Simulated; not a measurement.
Debugging an equation of state with a fit of Li2HfN2, space group P-3m1 (unnamed code through its Python package).

`eos_li2hfn2.py`:
```python
# -*- coding: utf-8 -*-
"""Energy against volume for Li2HfN2, with a fit."""

import warnings

import dft as az
import numpy as np

VECTORS = np.array([
    [3.23712, 0.0, 0.0],
    [-1.61856, 2.80343, 0.0],
    [0.0, 0.0, 5.4236],
])
SITES = [
    ("Li", (2 / 3, 1 / 3, 0.38279)),
    ("Li", (1 / 3, 2 / 3, 0.61721)),
    ("Hf", (0.0, 0.0, 0.0)),
    ("N", (2 / 3, 1 / 3, 0.77938)),
    ("N", (1 / 3, 2 / 3, 0.22062)),
]


def on_lattice(cell):
    crystal = az.Crystal(lattice=az.Lattice.of(cell))
    for symbol, position in SITES:
        crystal = crystal.atom(symbol, position)
    return crystal

warnings.simplefilter("ignore", az.DeckWarning)

# uniform scaling of the cell
volumes, energies, pressures = [], [], []
for scale in np.linspace(0.88, 1.12, 7):
    cell = VECTORS * scale ** (1 / 3)
    base = (
        on_lattice(cell).calculation()
        .functional("PBE")
        .basis(470)
        .scf(tolerance=1e-08)
        .occupations(az.OccupationsMethod.FIXED)
        .pseudopotentials("ultrasoft")
        .kpoints(6, 6, 3)
        .stress()
    )
    rep = base.run(threads=1).report
    volumes.append(abs(np.linalg.det(cell)) / len(SITES))
    energies.append(rep["free_energy_ev"] / len(SITES))
    pressures.append(np.trace(rep["stress_gpa"]) / 3)
    print(f"V = {volumes[-1]:8.4f} A^3/atom  F = {energies[-1]:.5f} eV/atom  P = {pressures[-1]:8.3f} GPa")

# third-order Birch-Murnaghan: a cubic in V^(-2/3)
x = np.array(volumes) ** (-2 / 3)
poly = np.polynomial.Polynomial.fit(x, energies, 3).convert()
roots = poly.deriv().roots()
x0 = min((r.real for r in roots if abs(r.imag) < 1e-9 and poly.deriv(2)(r.real) > 0), key=lambda r: abs(r - x.mean()))
v0 = x0 ** -1.5
b0 = 4 / 9 * poly.deriv(2)(x0) * v0 ** (-7 / 3) * 160.21766
b1 = 4 + 2 / 3 * x0 * poly.deriv(3)(x0) / poly.deriv(2)(x0)
print(f"V0 = {v0:.4f} A^3/atom, B0 = {b0:.1f} GPa, dB/dP = {b1:.2f}")
```

```console
$ python eos_li2hfn2.py
Traceback (most recent call last):
  File "eos_li2hfn2.py", line 41, in <module>
    .pseudopotentials("ultrasoft")
     ~~~~~~~~~~~~~~~~^^^^^^^^^^^^^
  ...
dft.errors.InputError: .pseudopotentials('ultrasoft'): not one of nc, nc_fr, paw, paw_fr, all_electron  [hamiltonian.pseudopotentials.kind]
```
(Library frames cut from the traceback.)

Why does it end like this?

The fault: that kind of potential isn't served. The correction:

```diff
--- before
+++ after
@@ -40,3 +40,2 @@
         .occupations(az.OccupationsMethod.FIXED)
-        .pseudopotentials("ultrasoft")
         .kpoints(6, 6, 3)
```

The mended script runs so:

Running `python eos_li2hfn2.py` prints:
```text
V =   8.6626 A^3/atom  F = -3380.78648 eV/atom  P =   34.387 GPa
V =   9.0564 A^3/atom  F = -3380.85543 eV/atom  P =   22.138 GPa
V =   9.4501 A^3/atom  F = -3380.89714 eV/atom  P =   12.146 GPa
V =   9.8439 A^3/atom  F = -3380.91661 eV/atom  P =    3.972 GPa
V =  10.2376 A^3/atom  F = -3380.91788 eV/atom  P =   -2.722 GPa
V =  10.6314 A^3/atom  F = -3380.90422 eV/atom  P =   -8.209 GPa
V =  11.0251 A^3/atom  F = -3380.87835 eV/atom  P =  -12.703 GPa
V0 = 10.0682 A^3/atom, B0 = 168.4 GPa, dB/dP = 4.07
```

Total energies depend on the potentials; only differences at equal settings carry meaning. The run is spin-unpolarised. Shape and fractional positions are held along the curve, so the bulk modulus is an upper value where they are free to relax. The program warned that this SCF threshold is loose for forces or stresses. Pressure is positive in compression. Spin-orbit coupling, which matters for elements this heavy, is left out. This cell is a computed structure, which may not be the phase found in nature. The script silences the warnings on its input, which a real study should read. Cost: roughly 7 core-seconds.

(A comment or docstring line of the script was reworded after the run, the code is as it ran; lines on the test bed's own set-up are left out of the output.)
